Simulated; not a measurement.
A plane-wave DFT run (scalar-relativistic PAW potentials unless the input names others): input and command.

```yaml
crystal:
  lattice:
    - [5.1938575442, 0.0, 0.0346253553]
    - [0.0, 3.6497056138, 0.0]
    - [-1.1307597823, 0.0, 9.7843656076]
  atoms:
    - { symbol: Zr, position: [0.2791058044, 0.75, 0.6413739826] }
    - { symbol: Zr, position: [0.7208941956, 0.25, 0.3586260174] }
    - { symbol: S, position: [0.8889603098, 0.75, 0.1983798855] }
    - { symbol: S, position: [0.1110396902, 0.25, 0.8016201145] }
    - { symbol: S, position: [0.2396615405, 0.25, 0.4501796905] }
    - { symbol: S, position: [0.7603384595, 0.75, 0.5498203095] }
    - { symbol: S, position: [0.5121734186, 0.25, 0.802239102] }
    - { symbol: S, position: [0.4878265814, 0.75, 0.197760898] }
basis:
  ecutwfc: 420
kpoints:
  mp_grid: { grid: [6, 8, 4] }
hamiltonian:
  xc: pbe
  hubbard: { sites: [{ species: Zr, l: d, u_eff: 6.0 }], double_counting: fll }
scf:
  occupations: { method: gaussian, width: 0.02 }
output:
  forces: true
  eigenvalues: true
  stress: true
```

```bash
dft run input.yaml --threads 1 --pin off --max-ram 2560MiB --backend cpu --events-out ev --progress --plain --runs-dir out
```

Abridged log:
```
Zr: projections on atomic orbitals take those of the free atom [Ar 3d10] 4s2 4p6 4d2 5s2, of charge +0.00 (hamiltonian.pseudopotentials.projection_atoms); the dataset's partial waves leave at most 4.4e-6 of an orbital's norm unspanned inside its sphere
S: projections on atomic orbitals take those of the free atom [Ne] 3s2 3p4, of charge +0.00 (hamiltonian.pseudopotentials.projection_atoms); the dataset's partial waves leave at most 1.6e-7 of an orbital's norm unspanned inside its sphere
Pseudopotentials: kind: paw
Pseudopotential: Zr, paw, valence charge 12, recommended cutoff 420 eV (normal)
Pseudopotential: S, paw, valence charge 6, recommended cutoff 420 eV (normal)
Functional definition: PBE
Crystal: 8 atoms, lattice volume = 185.616 Å³
Basis set: ecut = 420 eV, 3631 PW (Γ), exchange–correlation on 72×50×144 points (8 copies of the dense FFT grid, shifted against one another)
Bands: 38, of which v1, the nominal top of the filled ones, is band 30 counted from 1 (29 counted from 0)
Symmetry: 4 space group operations
Space group: P21/m (ITA 11), of the structure as read, at distance tolerance 5.7e-5 Å
k-points: 70 of 192
Initial density: superposition of atomic densities (chi_scale 0.1, normalization cell, long waves of neutral atoms under a Hubbard term (reshape's long-wave potential 0.75 eV rms, cloud 2.80 Å wide))
Initial wavefunctions: pseudopotential atomic-orbital guess
Functional: x = pbe(κ = 0.804, μ = 0.21951497), c = pbe(β = 0.06672455)
SCF iter   1: F=—  HF=-13780.106129 eV  |F-HF|=—  |Δ(HF+E_count)|=         —  Δρ=4.24e-2  dr2=9.47e0  ethr=3.10e-3  ⟨swp⟩=6.6  Hψ=11895  notcnv=0
SCF iter   2: F=—  HF=-13778.793617 eV  |F-HF|=—  |Δ(HF+E_count)|=    1.31e0  Δρ=2.16e-2  dr2=1.36e0  ethr=3.10e-3  ⟨swp⟩=3.0  Hψ=5029  notcnv=0  defer=189
SCF iter   3: F=—  HF=-13778.600238 eV  |F-HF|=—  |Δ(HF+E_count)|=   1.93e-1  Δρ=6.68e-3  dr2=1.09e-1  ethr=2.27e-3  ⟨swp⟩=2.4  Hψ=4127  notcnv=0  defer=198
SCF iter   4: F=—  HF=-13778.608288 eV  |F-HF|=—  |Δ(HF+E_count)|=   8.05e-3  Δρ=1.70e-3  dr2=6.90e-3  ethr=1.81e-4  ⟨swp⟩=3.5  Hψ=4789  notcnv=0  defer=207
SCF iter   5: F=—  HF=-13778.612100 eV  |F-HF|=—  |Δ(HF+E_count)|=   3.81e-3  Δρ=5.82e-4  dr2=8.42e-4  ethr=1.15e-5  ⟨swp⟩=2.0  Hψ=4035  notcnv=0  defer=209
SCF iter   6: F=—  HF=-13778.612998 eV  |F-HF|=—  |Δ(HF+E_count)|=   8.98e-4  Δρ=1.40e-4  dr2=4.09e-5  ethr=1.40e-6  ⟨swp⟩=2.0  Hψ=4001  notcnv=0  defer=209
SCF iter   7: F=—  HF=-13778.613081 eV  |F-HF|=—  |Δ(HF+E_count)|=   8.29e-5  Δρ=3.58e-5  dr2=4.65e-6  ethr=6.81e-8  ⟨swp⟩=2.0  Hψ=3985  notcnv=0  defer=209
SCF iter   8: F=—  HF=-13778.613088 eV  |F-HF|=—  |Δ(HF+E_count)|=   7.00e-6  Δρ=8.36e-6  dr2=3.11e-7  ethr=7.75e-9  ⟨swp⟩=2.0  Hψ=3716  notcnv=0  defer=209
SCF iter   9: F=-13778.613089 eV  HF=-13778.613089 eV  |F-HF|=1.26e-8  |Δ(HF+E_count)|=   3.58e-7  Δρ=1.96e-6  dr2=1.28e-8  ethr=1.67e-10  ⟨swp⟩=13.0  Hψ=14647  notcnv=0
SCF 1 converged in 9 iterations: F = -13778.613089 eV  dr2 = 1.28e-8
SCF converged after 9 iterations
Free energy (F): -13778.613089 eV
Harris-Foulkes:  -13778.613089 eV  (|F-HF|=1.26e-8)
Internal energy: -13778.613089 eV  (E = F + TS)
E sigma→0 (E₀):  -13778.613089 eV
Fermi energy:    7.126094 eV
--- Forces (eV/Å), atoms counted from 1 ---
  atom   1  Zr     0.00073276     0.00000000     0.00701309
  atom   2  Zr    -0.00073276     0.00000000    -0.00701309
  atom   3  S      0.24652806     0.00000000    -0.27601605
  atom   4  S     -0.24652806     0.00000000     0.27601605
  atom   5  S      0.00957427     0.00000000    -0.13298525
  atom   6  S     -0.00957427     0.00000000     0.13298525
  atom   7  S      0.24256658     0.00000000     0.28089238
  atom   8  S     -0.24256658     0.00000000    -0.28089238
--- Stress (GPa, compression-positive) ---
        3.089595       0.000000       0.001516
        0.000000       5.279210       0.000000
        0.001516       0.000000       3.026565
  P = ⅓ Tr σ = 3.7985 GPa (37.985 kbar)
Occupation matrices written to <dir>
```

Apart from outputs, empty bands and the relaxation, which only the reference makes, the input differs from a reference run on usual settings in hamiltonian.hubbard: not typed → {"sites": [{"species": "Zr", "l": "d", "u_eff": 6.0}], "double_counting": "fll"}. The reference, at the same geometry, ended its own course with pressure 0.02 GPa, largest force 0.008 eV/Å, gap on the mesh 1.14 eV. This run converged in 9 SCF iterations with an energy at zero smearing 1.4 eV/atom above the reference's (the Hamiltonian itself differs), pressure 3.80 GPa, largest force 0.371 eV/Å, gap on the mesh 1.76 eV.

Timing: 3 of the runs behind this (inputs of 2 to 8 atoms) needed 11 s to 2.5 min of wall time each, on one thread (processor not recorded). For example: PBE cell relaxation, 2.5 min. The program was a development build.
